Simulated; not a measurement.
Level of theory: DFT PBE+D3(BJ), scalar-relativistic, plane waves, PAW. Settings: cutoff 420 eV, Γ-centred meshes spaced at most about 0.3 Å⁻¹, and about 0.25 Å⁻¹ or finer for metals (2π included), Gaussian smearing. No spin polarisation.

These are static total energies at zero pressure.

Two forms of HgTe were relaxed alike.

A. Space group P3_221 (No. 154), trigonal, a = 4.524 Å, c = 10.250 Å. Hg has 2 Te at 2.75 Å, 2 Te at 3.13 Å and 2 Te at 3.60 Å; Te has 2 Hg at 2.75 Å, 2 Hg at 3.13 Å and 2 Hg at 3.60 Å.

B. Space group P4/nmm (No. 129), tetragonal, a = 4.760 Å, c = 5.069 Å. Hg has 4 Te at 2.95 Å and 4 Hg at 3.37 Å; Te is surrounded by 4 Hg at 2.95 Å.

Question: Which is lower in energy, and by how much?

Answer: A is lower, by 90 meV/atom. A has the cinnabar type, space group P3_221 (No. 154), 30.3 Å³/atom and a gap of 0.43 eV on its mesh; B has the anti-litharge type, space group P4/nmm (No. 129), 28.7 Å³/atom and no gap. Counting Te atoms around Hg (those within 1.25 times the shortest such distance or 1.15 times the sum of covalent radii; a plus sign parts nearer from farther groups), A has Hg 2+2 and B has Hg 4. Origin: A, reached from a Materials Project cell, among other starts; B, invented.

These runs have no spin–orbit coupling, which can matter for Hg and Te. Kohn–Sham gaps at this level usually fall short of measured ones. The missing spin–orbit coupling can work the other way here. Cells relaxed within their symmetry can be saddle points.
